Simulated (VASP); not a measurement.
# ZrPbO3: band structure with HSE06

ZrPbO3:

```
Pb Zr O
1.0
     4.20893    0.00000    0.00000
     0.00000    4.20893    0.00000
     0.00000    0.00000    4.20893
Pb Zr O
1 1 3
Direct
  0.50000 0.50000 0.50000
  0.00000 0.00000 0.00000
  0.00000 0.50000 0.00000
  0.00000 0.00000 0.50000
  0.50000 0.00000 0.00000
```

The cell is a database's computed one.

```json
{"Program": "VASP 6.6.1", "Task": "band structure", "Functional": "HSE06", "Potentials or basis": "VASP PAW PBE potentials, release 64 (Pb_d, Zr_sv, O)", "Cutoff": "520 eV", "k mesh": "4 × 4 × 4", "Occupations": "gaussian, width 0.02 eV", "Spin": "no spin polarisation", "Ladder": "gaps", "Grid for exact exchange (PRECFOCK)": "Fast", "Screening parameter": "0.2 1/A", "Further INCAR settings": "ALGO = Normal; EDIFF = 1e-06; NBANDS = 30"}
```

The pressure is -6.5 GPa. The band gap on the k mesh is 3.49 eV, direct. The band gap along the path is 3.49 eV, direct.

Levels at the corners of the path, in eV from the valence-band top:
```
point  band 19  band 20  band 21  band 22  band 23  band 24  band 25  band 26
    Γ    -1.06    -0.64    -0.64    -0.64     5.08     5.08     5.08     7.70
    X    -1.31    -0.64    -0.64     0.00     3.49     5.14     6.33     6.33
    X    -1.31    -0.64    -0.64     0.00     3.49     5.14     6.33     6.33
    M    -2.11    -1.56    -1.14    -0.02     5.52     5.58     5.58     7.31
    M    -2.11    -1.56    -1.14    -0.02     5.52     5.58     5.58     7.31
    Γ    -1.06    -0.64    -0.64    -0.64     5.08     5.08     5.08     7.70
    Γ    -1.06    -0.64    -0.64    -0.64     5.08     5.08     5.08     7.70
    R    -3.96    -0.04    -0.04    -0.04     6.91     6.91     6.91     8.69
    R    -3.96    -0.04    -0.04    -0.04     6.91     6.91     6.91     8.69
    X    -1.31    -0.64    -0.64     0.00     3.49     5.14     6.33     6.33
    M    -2.11    -1.56    -1.14    -0.02     5.52     5.58     5.58     7.31
    R    -3.96    -0.04    -0.04    -0.04     6.91     6.91     6.91     8.69
```

Wall time 33 min on 4 MPI ranks on Intel(R) Xeon(R) 6975P-C (Granite Rapids), with other jobs on the host, peak memory 0.33 GiB a rank.

Caveat: the PAW data sets were made with another functional, which shifts forces and pressure a little; spin-orbit coupling is left out, which as a rule narrows the gap of such compounds by several tenths of an eV.
